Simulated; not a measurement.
# ZrO₂ — Zr-91 NMR of the central transition

Cell: a computed structure from the Materials Project (it need not be an observed phase), atoms as given.

```
Zr O
1.0
    20.08398    0.00000    0.00000
     0.00000    3.28684    0.00000
     0.00000    0.00000    5.04827
Zr O
8 16
Direct
  0.56944 0.25000 0.07491
  0.68943 0.75000 0.57579
  0.81057 0.25000 0.07579
  0.93056 0.75000 0.57491
  0.06944 0.25000 0.42509
  0.18943 0.75000 0.92421
  0.31057 0.25000 0.42421
  0.43056 0.75000 0.92509
  0.51251 0.75000 0.20722
  0.63796 0.25000 0.39289
  0.61913 0.75000 0.88402
  0.76072 0.75000 0.25608
  0.73928 0.25000 0.75608
  0.88087 0.25000 0.38403
  0.86204 0.75000 0.89289
  0.98749 0.25000 0.70722
  0.01251 0.75000 0.29278
  0.13796 0.25000 0.10711
  0.11913 0.75000 0.61598
  0.26072 0.75000 0.24392
  0.23928 0.25000 0.74392
  0.38087 0.25000 0.11597
  0.36204 0.75000 0.60711
  0.48749 0.25000 0.79278
```

Sites (sets of like atoms) are named by element and the number of their first atom in this list.

All values are calculated (DFT, r2SCAN, plane waves and PAW (field gradients read without the response of the frozen cores, which leaves them typically 4 to 6 % off), scalar-relativistic, 500 eV cutoff, Γ-centred 2×7×5 k-points, Fermi–Dirac smearing 0.02 eV), not measured.

Zr-91 has I = 5/2 and Q = -176.0 mb (Pyykkö 2018); at 11.7 T its Larmor frequency is ν₀ = 46.5 MHz. Only the quadrupole interaction is simulated: positions count from each site's isotropic chemical shift, and shift anisotropy, dipolar and J coupling are left out.

(1) Give C_Q, η, the quadrupolar product P_Q = |C_Q|(1 + η²/3)^½, the second-order isotropic shift and the breadth of the pattern (static powder) for each Zr site.

## Answers

(1) 

| site | first shell | C_Q (MHz) | η | P_Q (MHz) | δ_QIS (ppm) | breadth (kHz) |
| --- | --- | --- | --- | --- | --- | --- |
| Zr1 | 6 O at 2.11–2.18 Å | -34.9 | 0.77 | 38.2 | -4042 | 1391 |
| Zr2 | 6 O at 2.10–2.16 Å | -27.0 | 0.51 | 28.1 | -2195 | 715 |

δ_QIS = −(ν_Q²/30ν₀²)[I(I+1) − 3/4](1 + η²/3) × 10⁶ ppm with ν_Q = 3|C_Q|/[2I(2I−1)]; it falls as 1/B₀² in ppm, and the breadth as 1/B₀ in kHz.

At this cell the r2SCAN pressure is -7 GPa, so with r2SCAN the cell would shrink if it were relaxed. The entry's cell may itself be off. The largest force is 0.6 eV/Å, so the atoms aren't at the calculated equilibrium and relaxing them would move these values. Without spin–orbit coupling (the program notes it for Zr) the gradients can shift by some per cent, and by up to a factor of two, as the program warns.

The run took 51 s of wall time (51 s of CPU time) and 1.7 GiB at its peak, on 1 thread of AMD EPYC 9R45 (Zen 5) (x86_64; 16 cores open to the job, memory cap 3.0 GiB, no GPU), a shared host with a load of 0.2 a core.
